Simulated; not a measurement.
# Bands of MnRh

```yaml
crystal:
  lattice:
    - [3.04400, 0.00000, 0.00000]
    - [0.00000, 3.04400, 0.00000]
    - [0.00000, 0.00000, 3.04400]
  atoms:
    - { symbol: Mn, position: [0.00000, 0.00000, 0.00000] }
    - { symbol: Rh, position: [0.50000, 0.50000, 0.50000] }
```

Atom numbers follow the list: Mn1, Rh2.

The cell is COD entry 1522186, as deposited and not checked against the literature; nothing was relaxed.

The magnetic state is the one reached from the start moments; no search over orders was made, so it needn't be the ground state.

The calculation used DFT, PBE, all-electron LAPW, scalar-relativistic.

Numerical set-up: a Γ-centred 11×11×11 k mesh, Fermi–Dirac smearing of 0.03 eV, basis error target 0.25 meV/atom, spin-polarised from start moments Mn1 4 μB, ending with a cell moment of 4.06 μB.

Points in fractions of the reciprocal vectors of this cell: Γ (0, 0, 0), X (0, 0.5, 0), M (0.5, 0.5, 0), R (0.5, 0.5, 0.5). The path joins them by straight lines in the order Γ–X–M–Γ–R–X–R–M; legs that retrace an earlier one aren't tabulated. Energies are in eV from the Fermi level.

Problem. Is there a gap?

Solution. none: bands cross the Fermi level, a metal.

Problem. List the levels between -8 and 6 eV at the symmetry points.

Solution. 
Γ spin-up: -7.81, -5.22 (×2), -2.61 (×3), -1.11 (×2), 0.29 (×3)
Γ spin-down: -7.41, -4.16 (×2), -1.43 (×3), 1.69 (×2), 2.58 (×3)
X spin-up: -4.75, -4.25, -3.50, -3.07, -2.13 (×2), -2.07 (×2), -1.50, -0.96, -0.22, 1.01
X spin-down: -4.44, -3.16, -3.01, -1.91 (×2), -0.75, 0.07, 0.86 (×2), 1.60, 1.70, 3.10
M spin-up: -5.50, -5.02, -3.79 (×2), -1.24, -1.23, -0.92, -0.32, 0.56 (×2), 0.57 (×2)
M spin-down: -4.81, -4.03, -2.72 (×2), 0.37, 0.91 (×2), 0.92, 1.92, 2.65, 2.87 (×2)
R spin-up: -3.93 (×3), -3.06 (×3), -1.19 (×2), -0.26 (×2)
R spin-down: -3.67 (×3), -0.77 (×3), 0.44 (×2), 2.70 (×2)

Timing: the run behind this (2 atoms in its input) took 42 s on one thread (processor not recorded). The program was a development build.
